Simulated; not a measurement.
Runs of the program on NaNiO2. The structure is monoclinic, space group C2/m (No. 12). Conventional cell: a = 5.330 Å, b = 2.860 Å, c = 5.590 Å, α = 90.00°, β = 110.50°, γ = 90.00°. Around Ni (site symmetry 2/m) lie 6 O at 1.95 to 2.17 Å. Na (site symmetry 2/m) has 6 O at 2.29 to 2.34 Å as nearest neighbours. O (site symmetry m) has 3 Ni at 1.95 to 2.17 Å as nearest neighbours.

```tsv
task	level	cutoff (eV)	basis error allowed	gap on the mesh (eV)	pressure (GPa)	moment (μB)	V0 of scaled cells (Å³/atom)	B0 (GPa)	largest force (eV/Å)
band structure	r2SCAN	404	0.002 eV/atom	(a)	-6.4	1.00	-	-	1.11
band structure	LDA	404	0.002 eV/atom	-	-13.1	1.00	-	-	1.43
equation of state	PBEsol	-	0.001 eV/atom	-	-	-	9.53	(b)	-
equation of state	r2SCAN	-	0.002 eV/atom	-	-	-	9.56	168	-
single point	PBEsol	437	0.001 eV/atom	none	-6.8	1.00	-	-	1.24
band structure	PBEsol	404	0.002 eV/atom	-	-6.8	1.00	-	-	1.24
```

Alike in all rows: potentials or basis all-electron LAPW, scalar-relativistic; spin collinear, ferromagnetic start; cell as given; k mesh 11 × 11 × 5; smearing fermi-dirac 0.05 eV.

Question: Estimate the missing entries.

Answer: (a) 0.07; (b) 164.

Caveats: a cell with one magnetic atom can't hold antiferromagnetic order, which such compounds often take (some runs); forces of over 1 eV/Å show positions far from the minimum, so gaps and moduli don't describe the material at rest (some runs); semilocal functionals often make such compounds metallic where correlation or magnetic order opens a gap, which also shifts bond lengths (some runs); the cell was scaled at fixed shape and fractional positions, which overstates the stiffness of a crystal with free parameters, most of all of layers and chains (some runs).

A k mesh can miss the band edges.

A gap of «none» marks a metal or a gap under the smearing width.

Not every run made on this cell is shown here.

Wall times with 4 atoms in the input: PBEsol single point, 83 s; LDA band structure, 2.6 min; PBEsol band structure, 2.8 min; r2SCAN band structure, 3.2 min; PBEsol equation of state, 9.4 min; r2SCAN equation of state, 9.7 min. They ran on 4 threads of various AMD EPYC, Arm Neoverse and Intel Xeon processors. This isn't a like-for-like benchmark. The hosts were shared with other jobs. The program was a development build.
